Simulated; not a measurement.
# HfS2 (P-3m1): band structure with PBE0

Aim: the band structure of HfS2 with PBE0.

All numbers are computed with an electronic-structure code; they aren't measurements. Logs are shortened: lines on timing, memory, paths and dates and some standing lists are left out, and cuts for length are marked.

**What was measured.**

From “Stress-Tuned Optical Transitions in Layered 1T-MX2 (M=Hf, Zr, Sn; X=S, Se) Crystals”, 2022, pmc:9565717, for a bulk crystal of HfS2: band gap 1.96 eV (indirect).

The results are compared with them further down.

## Step 1: The crystal as given

The structure is trigonal, space group P-3m1 (No. 164). The conventional cell has a = 3.640 Å, b = 3.640 Å, c = 6.056 Å, α = 90.00°, β = 90.00°, γ = 120.00°. Hf (site symmetry -3m) has 6 S at 2.54 Å as nearest neighbours. S (site symmetry 3m) has 3 Hf at 2.54 Å as nearest neighbours.

The cell is a database's computed one.

## Step 2: Band structure, PBE0

input

```
crystal:
  lattice:
    - [3.63966418, 0.0, 0.0]
    - [-1.81983209, 3.1520416411, 0.0]
    - [0.0, 0.0, 6.05556247]
  atoms:
    - { symbol: Hf, position: [0.0, 0.0, 0.0] }
    - { symbol: S, position: [0.3333333333, 0.6666666667, 0.23604795] }
    - { symbol: S, position: [0.6666666667, 0.3333333333, 0.76395205] }
hamiltonian:
  xc: pbe0
  pseudopotentials: { kind: paw }
kpoints:
  mp_grid: { grid: [6, 6, 4] }
  band_path:
    path:
      - [[0.0, 0.0, 0.0], [0.5, 0.0, 0.0], [0.3333333333, 0.3333333333, 0.0], [0.0, 0.0, 0.0], [0.0, 0.0, 0.5], [0.5, 0.0, 0.5], [0.3333333333, 0.3333333333, 0.5], [0.0, 0.0, 0.5]]
      - [[0.5, 0.0, 0.5], [0.5, 0.0, 0.0]]
      - [[0.3333333333, 0.3333333333, 0.0], [0.3333333333, 0.3333333333, 0.5]]
    npoints: 4
scf:
  occupations: { method: fermi_dirac, width: 0.05 }
  n_extra_bands: 7
output:
  forces: true
  stress: true
  eigenvalues: true
  fatbands: false
```

Potentials or basis: built-in PAW.

What it wrote:

```text
Warning: output.stress: scf.convergence.dr2_threshold = 1e-7 eV (the SCF's general default) is looser than the 3e-10 eV advised for a printed stress (1e-10 eV for each atom of the cell: 3). What an SCF threshold leaves in a stress goes as its square root, and in the free energy as the threshold itself, and one threshold admits the most on a small cell: of the crystals measured, under no hybrid functional and no lock of the moments, on runs that ended without the residual-converged pass, on stresses that held no estimate of that error, the worst erred by over 100 MPa in a component at 1e-7 eV an atom and by under 5 at 1e-10. Set scf.convergence.dr2_threshold to 3e-10 eV or tighter. The threshold is an SCF's pass mark: one that does not reach it within its budget of iterations ends unconverged, or closes short of it on a stop that the run arms, and scf.convergence.dr2_threshold's page says what that costs each kind of run
Warning: output.stress: scf.exx.energy_threshold = 1e-6 eV is looser than the 3e-8 eV advised for a stress under a hybrid functional (1e-8 eV for each atom of the cell: 3). Every SCF of the exchange loop can meet its threshold on dr2 while the loop round them stops early: no threshold on dr2 bounds what that leaves in the stress. Set scf.exx.energy_threshold to 3e-8 eV or tighter. The threshold is the loop's pass mark: a loop that does not reach it within its budget of cycles ends unconverged, and scf.exx.energy_threshold's page has the law
scf.n_extra_bands = 7 over 19 filled bands (N_el = 38.0): the run solves 26 bands
GPUs: using 1 of 1 available (devices: 1).
Engine: dft, x86_64-unknown-linux-gnu
Pseudopotentials: kind: paw
Pseudopotential: Hf, paw, valence charge 26, recommended cutoff 420 eV (normal), Hf.paw
Pseudopotential: S, paw, valence charge 6, recommended cutoff 420 eV (normal), S.paw
Functional definition: PBE0
  parameter a = 0.25
  parameter kappa = 0.804
  parameter beta = 0.06672455060314922
  exchange = (1 - a)*pbe_x(kappa = kappa, mu = beta*pi^2/3) + a*exact_x
  correlation = pbe_c(beta = beta)
device memory: the entry about to start is reckoned to put 0.8 GiB on a device that reports 41.1 GiB free (of which the cap on the GPU budget leaves the run 18.0 GiB)
GPU FFT provider: cuFFT
GPU libraries: cuBLAS 13.8.2, cuFFT 12.4.0, cuSOLVER 12.3.4
Crystal: 3 atoms, lattice volume = 69.472 Å³
Basis set: ecut = 420 eV, 1317 PW (Γ), exchange–correlation on 50×50×90 points (8 copies of the dense FFT grid, shifted against one another)
Bands: 26, of which v1, the nominal top of the filled ones, is band 19 counted from 1 (18 counted from 0)
Symmetry: 12 space group operations
Space group: P-3m1 (ITA 164), of the structure as read, at distance tolerance 4.1e-5 Å
k-points: 24 of 144
Non-local potential: Hf, projectors of the file, l = 0: 3, l = 1: 2, l = 2: 2, l = 3: 3
Non-local potential: S, projectors of the file, l = 0: 2, l = 1: 2, l = 2: 2
PAW form: soft (Blöchl's): semilocal exchange-correlation on the pseudo side does not see the compensation charge
PAW frozen core: Hf, regenerated for the run's functional, and the local potential with it (the file was generated under x = pbe(κ = 0.804, μ = 0.2195149727645171), c = pbe(β = 0.06672455060314922))
PAW frozen core: S, regenerated for the run's functional, and the local potential with it (the file was generated under x = pbe(κ = 0.804, μ = 0.2195149727645171), c = pbe(β = 0.06672455060314922))
PAW one-centre angular grid: Hf, 590 points (default); XC on 64 Gauss nodes
PAW one-centre angular grid: S, 110 points (default); XC on 64 Gauss nodes
Initial density: superposition of atomic densities (neutral atoms: chi_scale 0, normalization atom), corrected by the library's trained network
Initial wavefunctions: pseudopotential atomic-orbital guess
GPU buffer pool allocated for 28125 grid points (all kernels)
GPU transforms: local potential and band sums: pruned to the plane-wave sphere, on 25×25×45
Functional: x = pbe(κ = 0.804, μ = 0.2195149727645171), c = pbe(β = 0.06672455060314922), warm-up for x = 0.75 pbe(κ = 0.804, μ = 0.2195149727645171) + 0.25 exact, c = pbe(β = 0.06672455060314922)
SCF iter   1: F=—  HF=-17530.174810 eV  |F-HF|=—  |Δ(HF+E_count)|=         —  Δρ=1.62e-3  dr2=1.40e-3  ethr=1.77e-3  ⟨swp⟩=8.4  Hψ=2673  notcnv=0
preconditioner: auto → none  [insulator: Δε(μ)=1.196 eV  Ē_g=13.262 eV  σ=0.050 eV  W_gap=1.00  n_scr=22 (ndim 8)  ℏωp=24.4 eV  f_vac=0.109  D(μ)=0.00/eV (n_scr^D=0)]
SCF iter   2: F=—  HF=-17530.175096 eV  |F-HF|=—  |Δ(HF+E_count)|=   2.87e-4  Δρ=9.19e-4  dr2=1.30e-3  ethr=3.69e-6  ⟨swp⟩=5.3  Hψ=2274  notcnv=0  defer=6
SCF iter   3: F=—  HF=-17530.174868 eV  |F-HF|=—  |Δ(HF+E_count)|=   2.29e-4  Δρ=5.80e-4  dr2=1.48e-4  ethr=3.42e-6  ⟨swp⟩=3.2  Hψ=1177  notcnv=0  defer=1
SCF iter   4: F=-17530.175067 eV  HF=-17530.175057 eV  |F-HF|=1.01e-5  |Δ(HF+E_count)|=   1.89e-4  Δρ=2.30e-4  dr2=2.80e-5  ethr=3.89e-7  ⟨swp⟩=3.0  Hψ=1380  notcnv=0
SCF 1 stopped early in 4 iterations: F = -17530.175067 eV  dr2 = 2.80e-5
device memory: the entry about to start is reckoned to put 1.4 GiB (of the 1.4 GiB reckoned in all, the device holds 0.1 GiB already) on a device that reports 38.0 GiB free (of which the cap on the GPU budget leaves the run 17.9 GiB)
GPU FFT provider: cuFFT
GPU libraries: cuBLAS 13.8.2, cuFFT 12.4.0, cuSOLVER 12.3.4
Initial density: handed on by an earlier stage of this run
Initial wavefunctions: those handed on with the density
GPU buffer pool allocated for 28125 grid points (all kernels)
GPU transforms: local potential and band sums: pruned to the plane-wave sphere, on 25×25×45
Functional: x = 0.75 pbe(κ = 0.804, μ = 0.2195149727645171) + 0.25 exact, c = pbe(β = 0.06672455060314922)
Exchange kernel: α = 0.2500, full range, Wigner–Seitz truncation, v(0) = 15937.7221 eV·Å³, q-mesh 6×6×4, nearest image of the exchange supercell L = 21.84 Å, pair-density grid 18×18×27, without the augmentation charges, whose exchange is taken in its separable form by FFT convolution over the k-point mesh (sized by the pseudopotential files, 24×24×45 at the most), smooth part of the exact exchange by density-matrix convolution in up to 4.18 GiB of GPU memory as planned if the GPU has room (build and FFT work areas not counted)
Frozen-core exchange: fock
SCF iter   1: F=—  HF=-17529.990488 eV  |F-HF|=—  |Δ(HF+E_count)|=         —  Δρ=6.31e-3  dr2=5.93e-2  ethr=7.36e-7  ⟨swp⟩=9.5  Hψ=3344  notcnv=0
preconditioner: auto → none  [insulator: Δε(μ)=2.796 eV  Ē_g=17.119 eV  σ=0.050 eV  W_gap=1.00  n_scr=22 (ndim 8)  ℏωp=24.4 eV  f_vac=0.109  D(μ)=0.00/eV (n_scr^D=0)]
SCF iter   2: F=—  HF=-17529.937001 eV  |F-HF|=—  |Δ(HF+E_count)|=   5.35e-2  Δρ=3.87e-3  dr2=2.13e-2  ethr=7.36e-7  ⟨swp⟩=5.0  Hψ=2628  notcnv=0
SCF iter   3: F=—  HF=-17529.932801 eV  |F-HF|=—  |Δ(HF+E_count)|=   4.20e-3  Δρ=1.74e-3  dr2=6.72e-3  ethr=7.36e-7  ⟨swp⟩=4.2  Hψ=2145  notcnv=0
SCF iter   4: F=—  HF=-17529.952803 eV  |F-HF|=—  |Δ(HF+E_count)|=   2.00e-2  Δρ=1.44e-3  dr2=2.53e-3  ethr=7.36e-7  ⟨swp⟩=4.3  Hψ=1926  notcnv=0
SCF iter   5: F=—  HF=-17529.951681 eV  |F-HF|=—  |Δ(HF+E_count)|=   1.12e-3  Δρ=6.11e-4  dr2=2.72e-4  ethr=7.36e-7  ⟨swp⟩=3.0  Hψ=1444  notcnv=0
SCF iter   6: F=—  HF=-17529.951897 eV  |F-HF|=—  |Δ(HF+E_count)|=   2.17e-4  Δρ=3.48e-4  dr2=8.95e-5  ethr=5.24e-7  ⟨swp⟩=3.6  Hψ=1478  notcnv=0
SCF iter   7: F=—  HF=-17529.951854 eV  |F-HF|=—  |Δ(HF+E_count)|=   4.39e-5  Δρ=1.16e-4  dr2=9.46e-6  ethr=1.67e-7  ⟨swp⟩=3.0  Hψ=1425  notcnv=0
iter 8 solved again at ethr=9.11e-10 eV; its pass at ethr=1.71e-8 eV (dr2=3.46e-7 eV) is discarded
SCF iter   8: F=-17529.951852 eV  HF=-17529.951852 eV  |F-HF|=1.23e-7  |Δ(HF+E_count)|=   1.53e-6  Δρ=2.64e-5  dr2=3.30e-6  ethr=9.11e-10  ⟨swp⟩=3.8  Hψ=2671  notcnv=0  defer=12
SCF 2 stopped early in 8 iterations: F = -17529.951852 eV  dr2 = 3.30e-6
  Residual-converged pass: ⟨swp⟩=3.0  Hψ=1495  notcnv=0  max |occ|·‖R‖ = 5.2e-6 eV (tolerance 6.7e-6 eV)  dr2=3.29e-6  dr2_onsite=1.64e-8  max |Δocc| = 1.5e-19
hybrid outer 1: dexx = +2.297e-2 eV, tail = 1.27e-3 eV
GPU FFT provider: cuFFT
GPU libraries: cuBLAS 13.8.2, cuFFT 12.4.0, cuSOLVER 12.3.4
GPU buffer pool allocated for 28125 grid points (all kernels)
GPU transforms: local potential and band sums: pruned to the plane-wave sphere, on 25×25×45
Exchange kernel: α = 0.2500, full range, Wigner–Seitz truncation, v(0) = 15937.7221 eV·Å³, q-mesh 6×6×4, nearest image of the exchange supercell L = 21.84 Å, pair-density grid 18×18×27, without the augmentation charges, whose exchange is taken in its separable form by FFT convolution over the k-point mesh (sized by the pseudopotential files, 24×24×45 at the most), smooth part of the exact exchange by density-matrix convolution in up to 4.18 GiB of GPU memory as planned if the GPU has room (build and FFT work areas not counted)
Frozen-core exchange: fock
SCF iter   1: F=—  HF=-17529.951721 eV  |F-HF|=—  |Δ(HF+E_count)|=         —  Δρ=1.18e-4  dr2=1.95e-5  ethr=1.67e-5  ⟨swp⟩=2.1  Hψ=1251  notcnv=0
preconditioner: auto → none  [insulator: Δε(μ)=2.734 eV  Ē_g=16.870 eV  σ=0.050 eV  W_gap=1.00  n_scr=22 (ndim 8)  ℏωp=24.4 eV  f_vac=0.110  D(μ)=0.00/eV (n_scr^D=0)]
SCF iter   2: F=—  HF=-17529.951719 eV  |F-HF|=—  |Δ(HF+E_count)|=   2.12e-6  Δρ=4.17e-5  dr2=8.78e-7  ethr=4.86e-8  ⟨swp⟩=4.0  Hψ=1502  notcnv=0
SCF iter   3: F=—  HF=-17529.951721 eV  |F-HF|=—  |Δ(HF+E_count)|=   2.42e-6  Δρ=1.88e-5  dr2=4.27e-7  ethr=1.25e-9  ⟨swp⟩=4.5  Hψ=1828  notcnv=0
SCF iter   4: F=—  HF=-17529.951721 eV  |F-HF|=—  |Δ(HF+E_count)|=   2.42e-7  Δρ=2.74e-6  dr2=1.42e-8  ethr=9.57e-10  ⟨swp⟩=3.0  Hψ=1395  notcnv=0
SCF iter   5: F=—  HF=-17529.951721 eV  |F-HF|=—  |Δ(HF+E_count)|=   6.33e-8  Δρ=2.38e-6  dr2=4.35e-9  ethr=9.48e-12  ⟨swp⟩=5.1  Hψ=2304  notcnv=0  defer=3
SCF iter   6: F=—  HF=-17529.951721 eV  |F-HF|=—  |Δ(HF+E_count)|=   1.71e-9  Δρ=3.41e-7  dr2=5.08e-10  ethr=9.01e-12  ⟨swp⟩=3.0  Hψ=1236  notcnv=0
SCF iter   7: F=-17529.951721 eV  HF=-17529.951721 eV  |F-HF|=1.13e-10  |Δ(HF+E_count)|=   2.10e-9  Δρ=5.07e-7  dr2=1.94e-10  ethr=1.00e-12  ⟨swp⟩=4.0  Hψ=1540  notcnv=0
SCF 3 converged in 7 iterations: F = -17529.951721 eV  dr2 = 1.94e-10
  Residual-converged pass: ⟨swp⟩=2.3  Hψ=1087  notcnv=0  max |occ|·‖R‖ = 5.3e-7 eV (tolerance 5.4e-7 eV)  dr2=1.92e-10  dr2_onsite=4.79e-12  max |Δocc| = 3.2e-21
hybrid outer 2: dexx = +3.107e-6 eV, tail = 1.66e-7 eV, Δε = 6.55e-3 eV (about 3.07e-4 eV left of the loop's levels), ΔF = 2.51e-2 eV/Å (tail 5.46e-3)
GPU FFT provider: cuFFT
GPU libraries: cuBLAS 13.8.2, cuFFT 12.4.0, cuSOLVER 12.3.4
GPU buffer pool allocated for 28125 grid points (all kernels)
GPU transforms: local potential and band sums: pruned to the plane-wave sphere, on 25×25×45
Exchange kernel: α = 0.2500, full range, Wigner–Seitz truncation, v(0) = 15937.7221 eV·Å³, q-mesh 6×6×4, nearest image of the exchange supercell L = 21.84 Å, pair-density grid 18×18×27, without the augmentation charges, whose exchange is taken in its separable form by FFT convolution over the k-point mesh (sized by the pseudopotential files, 24×24×45 at the most), smooth part of the exact exchange by density-matrix convolution in up to 4.18 GiB of GPU memory as planned if the GPU has room (build and FFT work areas not counted)
Frozen-core exchange: fock
SCF iter   1: F=—  HF=-17529.951721 eV  |F-HF|=—  |Δ(HF+E_count)|=         —  Δρ=3.32e-6  dr2=2.84e-9  ethr=2.19e-9  ⟨swp⟩=5.8  Hψ=1391  notcnv=0
preconditioner: auto → none  [insulator: Δε(μ)=2.736 eV  Ē_g=16.871 eV  σ=0.050 eV  W_gap=1.00  n_scr=22 (ndim 8)  ℏωp=24.4 eV  f_vac=0.110  D(μ)=0.00/eV (n_scr^D=0)]
SCF iter   2: F=—  HF=-17529.951721 eV  |F-HF|=—  |Δ(HF+E_count)|=   1.26e-9  Δρ=1.25e-6  dr2=1.66e-9  ethr=6.44e-12  ⟨swp⟩=4.0  Hψ=1710  notcnv=0
SCF iter   3: F=-17529.951721 eV  HF=-17529.951721 eV  |F-HF|=6.44e-10  |Δ(HF+E_count)|=  9.86e-10  Δρ=6.92e-7  dr2=7.08e-10  ethr=3.50e-12  ⟨swp⟩=3.0  Hψ=1248  notcnv=0
SCF 4 converged in 3 iterations: F = -17529.951721 eV  dr2 = 7.08e-10
  Residual-converged pass: ⟨swp⟩=3.0  Hψ=1207  notcnv=0  max |occ|·‖R‖ = 6.3e-7 eV (tolerance 6.4e-7 eV)  dr2=6.95e-10  dr2_onsite=1.04e-9  max |Δocc| = 1.2e-21
hybrid outer 3: dexx = +1.708e-9 eV, tail = 3.79e-9 eV, Δε = 1.58e-4 eV (about 4.91e-5 eV left of the loop's levels), ΔF = 6.85e-5 eV/Å (tail 5.35e-4)
device memory: the entry about to start is reckoned to put 0.5 GiB on a device that reports 21.8 GiB free (of which the cap on the GPU budget leaves the run 18.0 GiB)
NSCF: frozen V_eff on 39 k-points, pencils in batches of 32, up to order 116
hybrid SCF converged: 3 outer / 18 inner (+4 warm-up), last move |dexx| = 1.71e-9 eV, tail = 3.79e-9 eV
Stability not checked: this state was not tested for a lower state beside it, because the functional holds exact exchange (a hybrid, or Hartree-Fock), whose exchange loop this test does not read (fock_operator; see scf.lower_state_search)
Free energy (F): -17529.951721 eV
Frozen-core exchange: fock
Harris-Foulkes:  -17529.951721 eV  (|F-HF|=6.44e-10)
Internal energy: -17529.951721 eV  (E = F + TS)
E sigma→0 (E₀):  -17529.951721 eV
Fermi energy:    8.876791 eV
--- Per-component energies (eV) ---
  E_band       = -337.432831
  E_kinetic    = 629.662663
  E_local      = -8452.439239  (includes V_loc(G=0)·N_el)
  E_nonlocal   = -1201.561092
  E_hartree    = 3896.266633
  E_xc         = -378.793675
  E_vxc        = -339.005458  (∫ρ·V_xc dr)
  E_exx        = -153.562151  (= α·E_x^exact, valence–valence)
  E_paw        = -8074.157627  (= ΣΔE_a)
  E_vpaw       = 1540.501889  (= ΣTr[D̂ρ^β])
  E_aug_tail   = 0.000002  (compensation charges beyond the density's cutoff)
  E_ewald      = -3796.304433
  E_core_change = 0.937197  (= ΣΔE_core)
  E_smearing   = -0.000000  (= −TS)
  E_closure    = -0.000000  (closes the sum)
  Σ components = -17529.951721   (vs F -17529.951721, Δ=3.64e-12)
--- Forces (eV/Å), atoms counted from 1 ---
  atom   1  Hf    -0.00000000     0.00000000     0.00000000
  atom   2  S      0.00000000    -0.00000000     0.04908197
  atom   3  S      0.00000000     0.00000000    -0.04908197
  max |Σ_I F_I| component: 1.85e-17 eV/Å
--- Stress (GPa, compression-positive) ---
        0.896683      -0.000000       0.000000
        0.000000       0.896683       0.000000
        0.000000       0.000000       1.214634
  P = ⅓ Tr σ = 1.0027 GPa (10.027 kbar)
--- Band table (eV; the first three rows and the last of 24) ---
  k-point 0: bands = ["-57.7351", "-25.0363", "-24.8981", "-24.8981", "-7.7326", "-7.6967", "-7.6796", "-7.6796", "-7.6732", "-7.6732", "-7.6587", "-6.9346", "-5.0381", "2.4319", "4.4162", "4.4162", "7.4501", "7.4954", "7.4954", "11.1934", "11.1934", "11.9763", "14.7764", "14.9097", "14.9097", "15.0569"]
  k-point 1: bands = ["-57.7351", "-25.0363", "-24.8981", "-24.8981", "-7.7339", "-7.6967", "-7.6796", "-7.6796", "-7.6732", "-7.6732", "-7.6587", "-6.8542", "-5.1841", "2.8545", "4.4304", "4.4304", "6.6443", "7.4472", "7.4472", "11.1769", "11.1769", "12.1582", "15.0794", "15.0794", "15.1684", "15.6229"]
  k-point 2: bands = ["-57.7351", "-25.0364", "-24.8981", "-24.8981", "-7.7351", "-7.6967", "-7.6796", "-7.6796", "-7.6732", "-7.6732", "-7.6587", "-6.7603", "-5.3408", "3.4487", "4.4450", "4.4450", "5.7541", "7.3995", "7.3995", "11.1602", "11.1602", "12.2497", "15.2640", "15.2640", "15.3839", "16.8396"]
  k-point 23: bands = ["-57.7263", "-25.0636", "-25.0636", "-24.9863", "-7.6906", "-7.6906", "-7.6876", "-7.6811", "-7.6803", "-7.6803", "-7.6660", "-5.1943", "-5.1943", "3.3779", "3.4766", "3.4766", "5.2000", "5.5390", "5.5390", "12.0614", "12.7789", "12.7789", "15.5710", "15.5710", "17.6175", "18.3191"]
```

It took 1.7 min on 1 × NVIDIA H100 80GB HBM3 with 2 threads of AMD EPYC 7R13 (Zen 3), shared host; peak memory 2.7 GiB.

Results:

* Free energy: -17529.9517 eV
* Pressure: 1.0 GPa
* Largest force: 0.049 eV/Å
* Band gap on the k mesh: 2.74 eV, indirect (least direct gap 3.61 eV)
* Band gap along the path: 2.72 eV, indirect (least direct gap 3.66 eV)

Forces on the atoms (eV/Å):
```
Hf   0.000  0.000  0.000
S    0.000  0.000  0.049
S    0.000  0.000 -0.049
```

Stress tensor (GPa, compression positive):
```
0.90 0.00 0.00
0.00 0.90 0.00
0.00 0.00 1.21
```

Levels at the corners of the path, in eV from the valence-band top:
```tsv
point	band 16	band 17	band 18	band 19	band 20	band 21	band 22	band 23
Γ	-3.10	-0.06	-0.02	-0.02	3.68	3.68	4.46	7.26
M	-2.76	-2.64	-1.97	-1.41	2.86	5.95	5.97	8.26
K	-3.87	-2.28	-2.28	-1.89	4.34	5.57	5.57	7.55
Γ	-3.10	-0.06	-0.02	-0.02	3.68	3.68	4.46	7.26
A	-3.07	-1.76	-0.11	-0.11	3.65	3.65	4.74	7.75
L	-2.87	-2.53	-1.22	-1.03	2.72	5.95	6.01	7.49
H	-4.04	-2.31	-1.98	-1.98	4.55	5.26	5.26	8.06
A	-3.07	-1.76	-0.11	-0.11	3.65	3.65	4.74	7.75
L	-2.87	-2.53	-1.22	-1.03	2.72	5.95	6.01	7.49
M	-2.76	-2.64	-1.97	-1.41	2.86	5.95	5.97	8.26
K	-3.87	-2.28	-2.28	-1.89	4.34	5.57	5.57	7.55
H	-4.04	-2.31	-1.98	-1.98	4.55	5.26	5.26	8.06
```

Caveat: spin-orbit coupling is left out, which moves the levels of the heavy elements; this functional lacks dispersion, which binds the layers, so the pressure and a relaxed spacing across them are unreliable; the PAW data sets come from PBE, with cores solved anew for the run's functional, which leaves a small shift of forces and pressure; the thresholds are loose for stress.

## Step 3: How close it comes

Step 2. Measured gap of HfS2: 1.96 eV (indirect; quoted in “Stress-Tuned Optical Transitions in Layered 1T-MX2 (M=Hf, Zr, Sn; X=S, Se) Crystals”, 2022, pmc:9565717). This calculation gives 2.72 eV (+0.76 eV). Spin-orbit coupling on Hf is left out. The value is that of PBE0, without temperature or zero-point motion. The cell is a database's relaxed one, not the measured one, which moves gaps too.
